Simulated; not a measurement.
# HgSe (Fm-3m): further runs

One crystal, HgSe, is run at these levels: BLYP+D3(BJ), BLYP+D4; tasks: relaxation of cell and atoms.

All numbers are computed with an electronic-structure code; they aren't measurements. Logs are shortened: lines on timing, memory, paths and dates and some standing lists are left out, and cuts for length are marked.

**1. The crystal as given**

Symmetry: Fm-3m, No. 225, cubic system. Conventional cell: a = 5.809 Å, b = 5.809 Å, c = 5.809 Å, α = 90.00°, β = 90.00°, γ = 90.00°. Hg (site symmetry m-3m) is surrounded by 6 Se at 2.90 Å. Se (site symmetry m-3m) has 6 Hg at 2.90 Å as nearest neighbours.

Measurements of this composition are mostly on another form, of space group No. 216.

**2. Relaxation of cell and atoms, BLYP+D3(BJ)**

input.yaml

```yaml
crystal:
  lattice:
    - [0.0, 2.904612, 2.904612]
    - [2.904612, 0.0, 2.904612]
    - [2.904612, 2.904612, 0.0]
  atoms:
    - { symbol: Hg, position: [0.0, 0.0, 0.0] }
    - { symbol: Se, position: [0.5, 0.5, 0.5] }
hamiltonian:
  xc: blyp
  pseudopotentials: { kind: paw }
  dispersion: d3bj
kpoints:
  mp_grid: { grid: [8, 8, 8] }
scf:
  occupations: { method: fermi_dirac, width: 0.05 }
output:
  forces: true
  stress: true
  eigenvalues: true
relax:
  f_tol: 0.01
  max_steps: 40
  cell: { stress_tol: 0.05 }
```

Potentials or basis: built-in PAW.

Run with:

```
dft run input.yaml --threads 2 --pin off --max-ram 5632MiB --backend cpu --events-out ev --progress --plain --runs-dir out
```

Output:

```text
Warning: RAYON_NUM_THREADS=2 ignored (pool sized by the plan → 2); use --threads N
Engine: dft, aarch64-unknown-linux-gnu
Pseudopotentials: kind: paw
Pseudopotential: Hg, paw, valence charge 20, recommended cutoff 420 eV (normal), Hg.paw
Pseudopotential: Se, paw, valence charge 16, recommended cutoff 420 eV (normal), Se.paw
Functional definition: BLYP
  parameter beta = 0.0042
  parameter a = 0.04918
  parameter b = 0.132
  parameter c = 0.2533
  parameter d = 0.349
  exchange = b88_x(beta = beta)
  correlation = lyp_c(a = a, b = b, c = c, d = d)
Crystal: 2 atoms, lattice volume = 49.011 Å³
Basis set: ecut = 420 eV, 941 PW (Γ), exchange–correlation on 60×60×60 points (8 copies of the dense FFT grid, shifted against one another)
Bands: 22, of which v1, the nominal top of the filled ones, is band 18 counted from 1 (17 counted from 0)
Symmetry: 48 space group operations
Space group: Fm-3m (ITA 225), of the structure as read, at distance tolerance 3.7e-5 Å
k-points: 29 of 512
Non-local potential: Hg, projectors of the file, l = 0: 3, l = 1: 2, l = 2: 2, l = 3: 1
Non-local potential: Se, projectors of the file, l = 0: 2, l = 1: 2, l = 2: 3, l = 3: 1
PAW form: soft (Blöchl's): semilocal exchange-correlation on the pseudo side does not see the compensation charge
PAW frozen core: Hg, regenerated for the run's functional, and the local potential with it (the file was generated under x = pbe(κ = 0.804, μ = 0.2195149727645171), c = pbe(β = 0.06672455060314922))
PAW frozen core: Se, regenerated for the run's functional, and the local potential with it (the file was generated under x = pbe(κ = 0.804, μ = 0.2195149727645171), c = pbe(β = 0.06672455060314922))
PAW one-centre angular grid: Hg, 590 points (default); XC on 64 Gauss nodes
PAW one-centre angular grid: Se, 590 points (default); XC on 64 Gauss nodes
Initial density: superposition of atomic densities (neutral atoms: chi_scale 0, normalization atom), corrected by the library's trained network
Initial wavefunctions: pseudopotential atomic-orbital guess
Functional: x = b88, c = lyp
SCF iter   1: F=—  HF=-19322.830206 eV  |F-HF|=—  |Δ(HF+E_count)|=         —  Δρ=6.07e-3  dr2=1.83e-2  ethr=1.77e-3  ⟨swp⟩=5.8  Hψ=2725  notcnv=0
preconditioner: auto → LDOS  [metal: Δε(μ)=0.023 eV  Ē_g=11.131 eV  σ=0.050 eV  W_gap=0.11  n_scr=14 (ndim 8)  ℏωp=22.5 eV  f_vac=0.040  D(μ)=1.53/eV (n_scr^D=14)  β→1.0]
SCF iter   2: F=—  HF=-19322.824828 eV  |F-HF|=—  |Δ(HF+E_count)|=   5.38e-3  Δρ=1.41e-3  dr2=5.06e-4  ethr=5.07e-5  ⟨swp⟩=2.0  Hψ=1240  notcnv=0
SCF iter   3: F=—  HF=-19322.825385 eV  |F-HF|=—  |Δ(HF+E_count)|=   5.57e-4  Δρ=5.28e-4  dr2=1.76e-4  ethr=1.41e-6  ⟨swp⟩=2.0  Hψ=1136  notcnv=0
SCF iter   4: F=—  HF=-19322.825264 eV  |F-HF|=—  |Δ(HF+E_count)|=   1.20e-4  Δρ=1.56e-4  dr2=9.48e-6  ethr=4.88e-7  ⟨swp⟩=2.0  Hψ=1049  notcnv=0
SCF iter   5: F=—  HF=-19322.825265 eV  |F-HF|=—  |Δ(HF+E_count)|=   1.34e-6  Δρ=3.45e-5  dr2=7.80e-7  ethr=2.63e-8  ⟨swp⟩=2.0  Hψ=1047  notcnv=0
SCF iter   6: F=-19322.825265 eV  HF=-19322.825265 eV  |F-HF|=7.69e-9  |Δ(HF+E_count)|=   1.61e-7  Δρ=8.75e-6  dr2=2.11e-8  ethr=2.78e-10  ⟨swp⟩=5.1  Hψ=2746  notcnv=0
SCF 1 converged in 6 iterations: F = -19322.825265 eV  dr2 = 2.11e-8
relax step   1: F+E_penalty+E_count = -19322.82526532 eV  Δ(F+E_penalty+E_count) = +0.000e0 eV  max|allowed force component| = 1.216e-30 eV/Å  Δτ_max = 0.0000 Å  P = -1.731 GPa  Ω = 49.011 Å³  (6 SCF iters, dr2 threshold 1.00e-7 eV, accepted)
Crystal: 2 atoms, lattice volume = 46.766 Å³
Initial density: handed on by an earlier stage of this run
Initial wavefunctions: those handed on with the density
iter 1 solved again at ethr=1.41e-6 eV; its pass at ethr=3.10e-3 eV (dr2=5.06e-4 eV) is discarded
SCF iter   1: F=—  HF=-19322.831074 eV  |F-HF|=—  |Δ(HF+E_count)|=         —  Δρ=1.15e-3  dr2=5.37e-4  ethr=1.41e-6  ⟨swp⟩=2.1  Hψ=3832  notcnv=0
preconditioner: auto → LDOS  [metal: Δε(μ)=0.019 eV  Ē_g=11.356 eV  σ=0.050 eV  W_gap=0.09  n_scr=14 (ndim 8)  ℏωp=23.0 eV  f_vac=0.040  D(μ)=1.50/eV (n_scr^D=14)  β→1.0]
SCF iter   2: F=—  HF=-19322.830981 eV  |F-HF|=—  |Δ(HF+E_count)|=   9.23e-5  Δρ=2.06e-4  dr2=2.55e-5  ethr=1.41e-6  ⟨swp⟩=2.8  Hψ=993  notcnv=0
SCF iter   3: F=—  HF=-19322.830989 eV  |F-HF|=—  |Δ(HF+E_count)|=   7.47e-6  Δρ=7.60e-5  dr2=4.61e-6  ethr=7.08e-8  ⟨swp⟩=2.0  Hψ=1041  notcnv=0
SCF iter   4: F=—  HF=-19322.830985 eV  |F-HF|=—  |Δ(HF+E_count)|=   3.70e-6  Δρ=3.43e-5  dr2=5.39e-7  ethr=1.28e-8  ⟨swp⟩=2.0  Hψ=1049  notcnv=0
SCF iter   5: F=-19322.830985 eV  HF=-19322.830985 eV  |F-HF|=3.56e-8  |Δ(HF+E_count)|=   1.19e-7  Δρ=9.64e-6  dr2=4.70e-8  ethr=5.56e-10  ⟨swp⟩=5.0  Hψ=2805  notcnv=0
SCF 2 converged in 5 iterations: F = -19322.830985 eV  dr2 = 4.70e-8
relax step   2: F+E_penalty+E_count = -19322.83098507 eV  Δ(F+E_penalty+E_count) = -5.720e-3 eV  max|allowed force component| = 9.532e-31 eV/Å  Δτ_max = 0.0000 Å  P = +1.141 GPa  Ω = 46.766 Å³  energy of the carried Pulay correction = +6.037e-4 eV  (5 SCF iters, dr2 threshold 2.00e-7 eV, accepted)
Crystal: 2 atoms, lattice volume = 47.633 Å³
iter 1 solved again at ethr=2.42e-7 eV; its pass at ethr=3.10e-3 eV (dr2=8.70e-5 eV) is discarded
SCF iter   1: F=—  HF=-19322.833600 eV  |F-HF|=—  |Δ(HF+E_count)|=         —  Δρ=4.62e-4  dr2=9.09e-5  ethr=2.42e-7  ⟨swp⟩=2.3  Hψ=3727  notcnv=0
preconditioner: auto → LDOS  [metal: Δε(μ)=0.018 eV  Ē_g=11.259 eV  σ=0.050 eV  W_gap=0.09  n_scr=14 (ndim 8)  ℏωp=22.8 eV  f_vac=0.042  D(μ)=1.52/eV (n_scr^D=14)  β→1.0]
SCF iter   2: F=—  HF=-19322.833587 eV  |F-HF|=—  |Δ(HF+E_count)|=   1.26e-5  Δρ=8.37e-5  dr2=4.25e-6  ethr=2.42e-7  ⟨swp⟩=2.8  Hψ=990  notcnv=0
SCF iter   3: F=—  HF=-19322.833587 eV  |F-HF|=—  |Δ(HF+E_count)|=   9.16e-8  Δρ=3.34e-5  dr2=8.33e-7  ethr=5.56e-10  ⟨swp⟩=5.9  Hψ=2918  notcnv=0
SCF iter   4: F=-19322.833586 eV  HF=-19322.833586 eV  |F-HF|=7.68e-8  |Δ(HF+E_count)|=   6.96e-7  Δρ=1.42e-5  dr2=9.75e-8  ethr=5.56e-10  ⟨swp⟩=5.1  Hψ=2713  notcnv=0
SCF 3 converged in 4 iterations: F = -19322.833586 eV  dr2 = 9.75e-8
relax step   3: F+E_penalty+E_count = -19322.83358639 eV  Δ(F+E_penalty+E_count) = -2.601e-3 eV  max|allowed force component| = 8.152e-30 eV/Å  Δτ_max = 0.0000 Å  P = -0.069 GPa  Ω = 47.633 Å³  energy of the carried Pulay correction = +3.650e-4 eV  (4 SCF iters, dr2 threshold 2.00e-7 eV, accepted)
Crystal: 2 atoms, lattice volume = 47.583 Å³
iter 1 solved again at ethr=3.07e-9 eV; its pass at ethr=3.10e-3 eV (dr2=1.10e-6 eV) is discarded
SCF iter   1: F=—  HF=-19322.833608 eV  |F-HF|=—  |Δ(HF+E_count)|=         —  Δρ=2.79e-5  dr2=2.76e-7  ethr=3.07e-9  ⟨swp⟩=2.0  Hψ=3278  notcnv=0
preconditioner: auto → LDOS  [metal: Δε(μ)=0.016 eV  Ē_g=11.264 eV  σ=0.050 eV  W_gap=0.08  n_scr=14 (ndim 8)  ℏωp=22.8 eV  f_vac=0.041  D(μ)=1.52/eV (n_scr^D=14)  β→1.0]
SCF iter   2: F=—  HF=-19322.833611 eV  |F-HF|=—  |Δ(HF+E_count)|=   3.05e-6  Δρ=4.99e-6  dr2=9.47e-9  ethr=3.27e-11  ⟨swp⟩=3.0  Hψ=2844  notcnv=0
SCF iter   3: F=—  HF=-19322.833611 eV  |F-HF|=—  |Δ(HF+E_count)|=   1.84e-8  Δρ=2.50e-6  dr2=4.57e-9  ethr=2.63e-11  ⟨swp⟩=4.0  Hψ=2217  notcnv=0
SCF iter   4: F=-19322.833611 eV  HF=-19322.833611 eV  |F-HF|=1.56e-9  |Δ(HF+E_count)|=   5.44e-9  Δρ=7.11e-7  dr2=3.84e-10  ethr=1.27e-11  ⟨swp⟩=3.9  Hψ=1950  notcnv=0
SCF 4 converged in 4 iterations: F = -19322.833611 eV  dr2 = 3.84e-10
relax step   4: F+E_penalty+E_count = -19322.83361122 eV  Δ(F+E_penalty+E_count) = -2.483e-5 eV  max|allowed force component| = 3.205e-31 eV/Å  Δτ_max = 0.0000 Å  P = -0.003 GPa  Ω = 47.583 Å³  energy of the carried Pulay correction = +3.786e-4 eV  (4 SCF iters, dr2 threshold 1.18e-8 eV, accepted)
Initial wavefunctions: pseudopotential atomic-orbital guess (no wavefunctions were taken with the density)
iter 1 solved again at ethr=4.15e-8 eV; its pass at ethr=3.10e-3 eV (dr2=1.49e-5 eV) is discarded
SCF iter   1: F=—  HF=-19322.833227 eV  |F-HF|=—  |Δ(HF+E_count)|=         —  Δρ=6.36e-5  dr2=3.31e-7  ethr=4.15e-8  ⟨swp⟩=3.0  Hψ=4324  notcnv=0
SCF iter   2: F=—  HF=-19322.833225 eV  |F-HF|=—  |Δ(HF+E_count)|=   1.84e-6  Δρ=1.77e-5  dr2=1.03e-7  ethr=9.21e-10  ⟨swp⟩=2.0  Hψ=1163  notcnv=0
SCF iter   3: F=—  HF=-19322.833225 eV  |F-HF|=—  |Δ(HF+E_count)|=   8.46e-8  Δρ=3.40e-6  dr2=3.34e-9  ethr=2.86e-10  ⟨swp⟩=2.0  Hψ=1163  notcnv=0
SCF iter   4: F=—  HF=-19322.833225 eV  |F-HF|=—  |Δ(HF+E_count)|=   2.12e-9  Δρ=7.34e-7  dr2=1.49e-10  ethr=9.29e-12  ⟨swp⟩=2.0  Hψ=1048  notcnv=0
SCF iter   5: F=-19322.833225 eV  HF=-19322.833225 eV  |F-HF|=1.09e-11  |Δ(HF+E_count)|=  1.09e-11  Δρ=1.58e-7  dr2=1.15e-11  ethr=1.00e-12  ⟨swp⟩=5.1  Hψ=2719  notcnv=0
SCF 5 converged in 5 iterations: F = -19322.833225 eV  dr2 = 1.15e-11
relax step   5: F+E_penalty+E_count = -19322.83322492 eV  Δ(F+E_penalty+E_count) = +3.863e-4 eV  max|allowed force component| = 1.167e-30 eV/Å  Δτ_max = 0.0000 Å  P = -0.001 GPa  Ω = 47.583 Å³  stress off target by 7.33e-4 GPa  SCF on the basis re-selected at this cell (its energy is not comparable with the rows above)  (5 SCF iters)
basis re-selected at this cell: Δ(F+E_penalty+E_count) = +3.863e-4 eV, ΔP = +0.002 GPa vs the last step (what re-selecting the basis moved, of the pressure what is left beyond the Pulay correction that the steps carried, after the strain that the cell walked since its last selection, with what the two solves' SCF thresholds leave and, on support functions, any second-order correction that the steps lacked; it is no measure of the basis error at this ecutwfc). This SCF's stress stands 7.33e-4 GPa from its target on what of the cell is left free (relax.cell.stress_tol is 5.00e-2 GPa) and its largest allowed force component is 1.17e-30 eV/Å (relax.f_tol is 1.00e-2 eV/Å): within both
SCF converged after 5 iterations
Free energy (F): -19322.833225 eV
Harris-Foulkes:  -19322.833225 eV  (|F-HF|=1.09e-11)
Internal energy: -19322.822165 eV  (E = F + TS)
E sigma→0 (E₀):  -19322.827695 eV
Entropy (-TS):   -0.011060 eV (-5.530 meV/atom)
Fermi energy:    11.732613 eV
--- Per-component energies (eV) ---
  E_band       = -764.341182
  E_kinetic    = 723.234065
  E_local      = -4932.476816  (includes V_loc(G=0)·N_el)
  E_nonlocal   = -528.428743
  E_hartree    = 2273.147546
  E_xc         = -320.598378
  E_vxc        = -354.074549  (∫ρ·V_xc dr)
  E_paw        = -11898.759004  (= ΣΔE_a)
  E_vpaw       = -218.890576  (= ΣTr[D̂ρ^β])
  E_aug_tail   = 0.000319  (compensation charges beyond the density's cutoff)
  E_ewald      = -4637.499213
  E_disp       = -1.853505  (pairwise vdW)
  E_core_change = 0.411565  (= ΣΔE_core)
  E_smearing   = -0.011060  (= −TS)
  E_closure    = -0.000000  (closes the sum)
  Σ components = -19322.833225   (vs F -19322.833225, Δ=0.00e0)
--- Forces (eV/Å), atoms counted from 1 ---
  atom   1  Hg    -0.00000000     0.00000000     0.00000000
  atom   2  Se    -0.00000000     0.00000000    -0.00000000
  max |Σ_I F_I| component: 2.63e-30 eV/Å
--- Stress (GPa, compression-positive) ---
       -0.000733      -0.000000       0.000000
       -0.000000      -0.000733       0.000000
        0.000000       0.000000      -0.000733
  P = ⅓ Tr σ = -0.0007 GPa (-0.007 kbar)
--- Band table (eV; the first three rows and the last of 29) ---
  k-point 0: bands = ["-102.7840", "-51.1762", "-51.1762", "-51.1762", "-35.6914", "-35.6914", "-35.6892", "-35.6892", "-35.6892", "-1.8098", "5.2293", "5.2293", "5.2482", "5.2482", "5.2482", "10.2699", "10.6258", "10.6258", "10.6258", "21.1285", "21.1285", "21.1285"]
  k-point 1: bands = ["-102.7840", "-51.1763", "-51.1762", "-51.1762", "-35.6914", "-35.6914", "-35.6892", "-35.6892", "-35.6892", "-1.6925", "5.1524", "5.1524", "5.2193", "5.2819", "5.2819", "8.7805", "10.7909", "10.7909", "12.1640", "19.2027", "20.0192", "20.0192"]
  k-point 2: bands = ["-102.7840", "-51.1767", "-51.1762", "-51.1762", "-35.6914", "-35.6914", "-35.6892", "-35.6891", "-35.6891", "-1.3806", "4.9750", "4.9750", "5.0824", "5.3698", "5.3698", "7.4405", "11.2008", "11.2008", "13.6306", "17.4029", "18.4816", "18.4816"]
  k-point 28: bands = ["-102.7840", "-51.1768", "-51.1768", "-51.1766", "-35.6914", "-35.6913", "-35.6891", "-35.6891", "-35.6889", "-0.8573", "4.9175", "5.2171", "5.2171", "5.5900", "5.9029", "7.7629", "8.4545", "8.4545", "13.6583", "17.4202", "19.2151", "19.2151"]
--- Relaxed structure (4 steps of the walk, 4 accepted, 1 SCFs on fresh bases) ---
  F+E_penalty+E_count = -19322.83322492 eV   max|allowed force component| = 1.167e-30 eV/Å   (the final SCF, on the basis selected at the relaxed cell)
  cell:  # Å, volume = 47.5831 Å³
    - [-4.394758378372447e-34, 2.876124791392048, 2.876124791392048]
    - [2.876124791392048, 3.3119918213821335e-34, 2.876124791392048]
    - [2.876124791392048, 2.876124791392048, 4.649526980017226e-34]
  atoms:
    - { symbol: Hg, position: [1.0360301266004192e-36, -6.9068675107133e-37, -1.2432361519271513e-35] }
    - { symbol: Se, position: [0.5, 0.5, 0.5] }
```

Run time: 5.8 s. Hardware: 2 threads of Arm Neoverse V1, shared host; peak memory 0.34 GiB.

Results:

| Quantity | Value |
| --- | --- |
| Free energy | -19322.8332 eV |
| Relaxed volume | 23.79 Å³/atom |
| Relaxed cell | a = 4.067 Å, b = 4.067 Å, c = 4.067 Å, α = 60.00°, β = 60.00°, γ = 60.00° |
| Space group after relaxing (to 0.05 Å) | Fm-3m (No. 225) |
| Energy gained by relaxing | 4.0 meV/atom |
| Ionic steps | 5 |
| Pressure after relaxing | 0.0 GPa |
| Band gap on the k mesh | none (metal or under the smearing width) |

The path:
| step | energy change (eV) | largest force (eV/Å) | volume (Å³) |
| --- | --- | --- | --- |
| 1 | 0.0000 | 0.0000 | 49.01 |
| 2 | -0.0057 | 0.0000 | 46.77 |
| 3 | -0.0083 | 0.0000 | 47.63 |
| 4 | -0.0083 | 0.0000 | 47.58 |
| 5 | -0.0080 | 0.0000 | 47.58 |

Final structure:
```yaml
crystal:
  lattice:
    - [0.00000, 2.87612, 2.87612]
    - [2.87612, 0.00000, 2.87612]
    - [2.87612, 2.87612, 0.00000]
  atoms:
    - { symbol: Hg, position: [0.00000, 0.00000, 0.00000] }
    - { symbol: Se, position: [0.50000, 0.50000, 0.50000] }
```

Levels at points of the mesh, in eV from the Fermi level:
| k point | band 14 | band 15 | band 16 | band 17 | band 18 | band 19 | band 20 | band 21 | band 22 |
| --- | --- | --- | --- | --- | --- | --- | --- | --- | --- |
| (0.00, 0.00, 0.00) | -6.48 | -6.48 | -1.46 | -1.11 | -1.11 | -1.11 | 9.40 | 9.40 | 9.40 |
| (0.00, 0.00, -0.50) | -6.23 | -6.23 | -5.23 | 0.12 | 0.12 | 2.94 | 4.31 | 5.14 | 5.14 |
| (0.00, -0.50, -0.50) | -6.14 | -5.67 | -4.31 | -2.43 | -2.43 | -2.28 | 6.43 | 9.36 | 10.02 |

Caveat: the plane-wave basis is chosen anew once the cell has moved, so the energies of steps on either side of that aren't comparable; pairwise dispersion overbinds metals, which lowers pressure and volume; the PAW data sets come from PBE, with cores solved anew for the run's functional, which leaves a small shift of forces and pressure. The run has no spin-orbit coupling, so splittings on Hg are missing.

**3. Relaxation of cell and atoms, BLYP+D4**

Edit input.yaml of step 2 so:

```diff
@@ -11,3 +11,3 @@
   pseudopotentials: { kind: paw }
-  dispersion: d3bj
+  dispersion: d4
 kpoints:
```

Potentials or basis: built-in PAW.

Run with:

```
dft run input.yaml --threads 2 --pin off --max-ram 5632MiB --backend cpu --events-out ev --progress --plain --runs-dir out
```

It took 4.8 s on 2 threads of Arm Neoverse V1, shared host; peak memory 0.34 GiB.

Results (log left out):

```
Free energy                            : -19322.5829 eV
Relaxed volume                         : 24.20 Å³/atom
Relaxed cell                           : a = 4.091 Å, b = 4.091 Å, c = 4.091 Å, α = 60.00°, β = 60.00°, γ = 60.00°
Space group after relaxing (to 0.05 Å) : Fm-3m (No. 225)
Energy gained by relaxing              : 0.7 meV/atom
Ionic steps                            : 4
Pressure after relaxing                : 0.0 GPa
Band gap on the k mesh                 : none (metal or under the smearing width)
```

The path:
| step | energy change (eV) | largest force (eV/Å) | volume (Å³) |
| --- | --- | --- | --- |
| 1 | 0.0000 | 0.0000 | 49.01 |
| 2 | -0.0012 | 0.0000 | 48.05 |
| 3 | -0.0016 | 0.0000 | 48.40 |
| 4 | -0.0014 | 0.0000 | 48.40 |

Final structure:
```
Hg Se
1.0
     0.00000    2.89255    2.89255
     2.89255    0.00000    2.89255
     2.89255    2.89255    0.00000
Hg Se
1 1
Direct
  0.00000 0.00000 0.00000
  0.50000 0.50000 0.50000
```

Levels at points of the mesh, in eV from the Fermi level:
| k point | band 14 | band 15 | band 16 | band 17 | band 18 | band 19 | band 20 | band 21 | band 22 |
| --- | --- | --- | --- | --- | --- | --- | --- | --- | --- |
| (0.00, 0.00, 0.00) | -6.42 | -6.42 | -1.50 | -1.06 | -1.06 | -1.06 | 9.38 | 9.38 | 9.38 |
| (0.00, 0.00, -0.50) | -6.18 | -6.18 | -5.16 | 0.11 | 0.11 | 2.97 | 4.21 | 5.16 | 5.16 |
| (0.00, -0.50, -0.50) | -6.09 | -5.65 | -4.18 | -2.35 | -2.35 | -2.26 | 6.45 | 9.26 | 9.92 |

Caveat: the plane-wave basis is chosen anew once the cell has moved, so the energies of steps on either side of that aren't comparable; pairwise dispersion overbinds metals, which lowers pressure and volume; the PAW data sets come from PBE, with cores solved anew for the run's functional, which leaves a small shift of forces and pressure. Spin-orbit coupling is left out, which matters for the levels of Hg.
